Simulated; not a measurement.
## La$_{2}$Sb under several functionals and dispersion corrections (calculated)

Starting cell:

Space group I4/mmm (No. 139). a = 4.626 Å, b = 4.626 Å, c = 18.121 Å, α = 90.00°, β = 90.00°, γ = 90.00°
```csv
atom,site,symmetry,x,y,z
La,4c,mmm.,0.0000,0.5000,0.0000
La,4e,4mm,0.0000,0.0000,0.3210
Sb,4e,4mm,0.0000,0.0000,0.1380
```

Plane waves and PAW, scalar-relativistic (no spin–orbit coupling), 8×8×8 k-mesh. No spin polarisation. In the setting of the table the starting cell (space group I4/mmm) has 9.633 × 9.633 × 9.633 Å, angles 152.2 / 152.2 / 39.7°. Each functional was followed to zero pressure with shape and atoms relaxed, then fitted over four more volumes within ±4 % of it.

What cell, stiffness and gap does each give?


```json
{"functional": "PBE + D3(BJ)", "V0 (Å³/atom)": "31.55", "cell": "9.562 × 9.562 × 9.562 Å, angles 152.2 / 152.2 / 39.7°", "B0 (GPa)": "56", "B′ from the pressures": "3.9", "gap on the mesh": "zero (metallic on this mesh)", "cutoff (eV)": "420"}
{"functional": "r2SCAN + rVV10", "V0 (Å³/atom)": "32.52", "cell": "9.682 × 9.682 × 9.682 Å, angles 152.3 / 152.3 / 39.5°", "B0 (GPa)": "57", "B′ from the pressures": "4.1", "gap on the mesh": "zero (metallic on this mesh)", "cutoff (eV)": "500"}
{"functional": "r2SCAN + D3(BJ)-ATM", "V0 (Å³/atom)": "32.55", "cell": "9.685 × 9.685 × 9.685 Å, angles 152.3 / 152.3 / 39.5°", "B0 (GPa)": "56", "B′ from the pressures": "3.9", "gap on the mesh": "zero (metallic on this mesh)", "cutoff (eV)": "500"}
```

The volumes span 3.2 %, from PBE + D3(BJ) to r2SCAN + D3(BJ)-ATM, while B0 hardly moves (56 to 57 GPa).

Points behind the fit for PBE + D3(BJ):

| V (Å³/atom) | E − Emin (meV/atom) | P (GPa) |
| --- | --- | --- |
| 30.276 | 9.52 | 2.47 |
| 30.906 | 2.33 | 1.17 |
| 31.537 | 0.00 | 0.01 |
| 32.168 | 2.07 | -1.06 |
| 32.799 | 8.14 | -2.02 |

Run times: 18 of the runs behind this (inputs of 6 atoms) took 9.5 to 44 s of wall time each (median 24 s), on 8 threads of Arm Neoverse V2. Launch command: `dft run input.yaml --threads 8 --pin off --max-ram 12288MiB --backend cpu --events-out ev --progress --plain --runs-dir out`. The hosts were shared, and the program was a development build.
